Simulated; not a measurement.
**Calculated field gradients at the nuclei for K3NaSe2O8**

The cell is a COD entry, ions relaxed with PBE at fixed cell.

Space group C2/c (No. 15); a = 10.1620, b = 5.8670, c = 15.0210 Å.

```csv
site,Wyckoff,site symmetry,x,y,z
K1,8f,1,0.6722,0.9740,0.9114
K5,4e,2,0.5000,0.4444,0.7500
Na,4a,-1,0.0000,0.0000,0.5000
Se,8f,1,0.6624,0.9815,0.6361
O13,8f,1,0.6711,0.0508,0.7422
O17,8f,1,0.5840,0.1898,0.5812
O21,8f,1,0.5815,0.7381,0.6189
O25,8f,1,0.8129,0.9589,0.5921
```

One atom of each set is listed; the run and its k-mesh use a cell of 28 atoms with edges of 5.87, 5.87, 15.02 Å.

Computed with an electronic-structure code: DFT, PBE, plane waves and PAW, scalar-relativistic, 420 eV cutoff, Γ-centred 4×4×2 k-points, Fermi–Dirac smearing 0.02 eV.

Conventions: |V_zz| ≥ |V_yy| ≥ |V_xx|, η = (V_xx − V_yy)/V_zz, C_Q = eQV_zz/h.

39K: I = 3/2, Q = 60.30 mb; Na-23: I = 3/2, Q = 104.0 mb; ¹⁷O: I = 5/2, Q = -25.58 mb. Nuclear quadrupole moments: year-2017 set (Pyykkö).

**Question.** Give the quadrupolar parameters of the distinct sites.

**Answer.** 

| site | atoms | first shell | V_zz (10²¹ V/m²) | η | C_Q (MHz) |
| --- | --- | --- | --- | --- | --- |
| K1 | 4 | 9 O at 2.58–3.09 Å | -1.08 | 0.51 | -1.58 |
| K5 | 2 | 10 O at 2.75–3.40 Å | 0.98 | 0.08 | 1.43 |
| Na | 2 | 6 O at 2.35–2.41 Å | -0.18 | 0.77 | -0.456 |
| Se | 4 | 4 O at 1.65–1.67 Å | -2.22 | 0.54 | – |
| O13 | 4 | 1 Se at 1.65 Å; also 2 K at 2.58–2.89 Å | 17.47 | 0.01 | -10.8 |
| O17 | 4 | 1 Se at 1.67 Å; also 1 Na at 2.35 Å, 4 K at 2.87–3.06 Å | 16.54 | 0.03 | -10.2 |
| O21 | 4 | 1 Se at 1.67 Å; also 1 Na at 2.41 Å, 3 K at 2.75–2.98 Å | 17.04 | 0.02 | -10.5 |
| O25 | 4 | 1 Se at 1.67 Å; also 1 Na at 2.36 Å, 4 K at 2.85–3.09 Å | 16.69 | 0.01 | -10.3 |

At O13, O17, O21 and O25 V_zz points along its bond to Se (within 2°) in each case.

Se has no stable isotope with a ground-state quadrupole moment in the table, so no C_Q is given.

Timing: the run behind this (28 atoms in its input) took 52 s of wall time on 4 threads of Intel Xeon 6975P-C (Granite Rapids), with a peak memory of 2 GiB. Launch command: `dft run input.yaml --threads 4 --pin off --max-ram 8192MiB --backend cpu --events-out ev --progress --plain --runs-dir out`. The host was shared, and the program was a development build.
